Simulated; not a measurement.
**TaNO: what each run costs**

Cell: 12 atoms, space group P2_1/c, a = 4.968 Å, b = 5.037 Å, c = 5.185 Å, α = 90.00°, β = 99.56°, γ = 90.00°.

All runs are DFT with the program on 1 thread of AMD EPYC 9R14 (Zen 4) (x86_64; 16 cores open to the job, memory cap 3.0 GiB, no GPU), a shared host.

Question: Rank the runs by wall time, shortest first.
A. single point at relaxed positions, PBE with spin–orbit coupling, gradients read without the response of the cores, 420 eV, 4×4×4 k-points, smearing 0.02 eV
B. single point at relaxed positions, r2SCAN, gradients read without the response of the cores, 500 eV, 4×4×4 k-points, smearing 0.02 eV
C. single point, PBE, gradients read without the response of the cores, 420 eV, 4×4×4 k-points, smearing 0.02 eV
D. relaxation of the ions, PBE, gradients read without the response of the cores, 420 eV, 4×4×4 k-points, smearing 0.02 eV

Answer: C (9.9 s, 0.53 GiB), B (18 s, 0.81 GiB), D (31 s, 0.55 GiB), A (89 s, 1.1 GiB).
